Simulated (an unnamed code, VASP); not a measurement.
One calculation of AlAs, two programs

Contents of INCAR:

```
PREC = Accurate ; ENCUT = 520
EDIFF = 1E-6 ; ISMEAR = 0
SIGMA = 0.05 ; LREAL = False
LASPH = True ; NELM = 80
ALGO = Normal ; ISIF = 2
LWAVE = False ; LCHARG = False
GGA = PE ; NBANDS = 16
```

File KPOINTS:

```
Automatic mesh
0
Gamma
  9 9 4
```

POSCAR

```
AlAs
1.0
    4.0023940520      0.0000000000      0.0000000000
   -2.0011970260      3.4661749250      0.0000000000
    0.0000000000      0.0000000000      6.5778050000
Al As
2 2
Direct
    0.3333333333      0.6666666667      0.0006830000
    0.6666666667      0.3333333333      0.5006830000
    0.3333333333      0.6666666667      0.3829183199
    0.6666666667      0.3333333333      0.8829183199
```

Input for the unnamed code:

```yaml
crystal:
  lattice:
    - [4.002394052, 0.0, 0.0]
    - [-2.001197026, 3.466174925, 0.0]
    - [0.0, 0.0, 6.577805]
  atoms:
    - { symbol: Al, position: [0.3333333333, 0.6666666667, 0.000683] }
    - { symbol: Al, position: [0.6666666667, 0.3333333333, 0.500683] }
    - { symbol: As, position: [0.3333333333, 0.6666666667, 0.3829183199] }
    - { symbol: As, position: [0.6666666667, 0.3333333333, 0.8829183199] }
basis:
  ecutwfc: 420
kpoints:
  mp_grid: { grid: [9, 9, 4] }
hamiltonian:
  xc: pbe
scf:
  occupations: { method: gaussian, width: 0.05 }
output:
  forces: true
  stress: true
  eigenvalues: true
```

Change from the starting cell: all As atoms moved +0.050 Å, as atom 3 along Cartesian [0 0 1].

Alike in both runs: task single point; functional PBE; k mesh 9 × 9 × 4; occupations gaussian, width 0.05 eV; no spin polarisation.

```csv
,VASP,unnamed code
version,VASP 6.6.1,unnamed code
potentials or method,"VASP PAW PBE potentials, release 64 (Al, As)","scalar-relativistic, plane waves, PAW"
plane-wave cutoff (eV),520,420
valence electrons in the cell,16,36
```

VASP gave:

| Item | Value |
| --- | --- |
| gap on the k mesh at the Fermi level (eV) | 1.67 |
| least direct gap on the mesh (eV) | 1.67 |
| pressure (GPa) | 2.4 |
| largest component of the traceless stress (GPa) | 1.55 |
| rms of the force components (eV/Å) | 0.248 |

Task: Estimate the unnamed code's values.

Result: gap on the k mesh at the Fermi level (eV): 1.68; least direct gap on the mesh (eV): 1.68; pressure (GPa): 2.2; largest component of the traceless stress (GPa): 1.53; rms of the force components (eV/Å): 0.246.

Atom by atom the forces differ by 0.002 eV/Å (rms over components). With one functional, cell and mesh, what is left measures potentials, basis and numerics. The two sets of potentials don't hold the same shells in valence.

Caveats: an odd mesh through Γ misses points on the zone boundary, where band edges often lie.
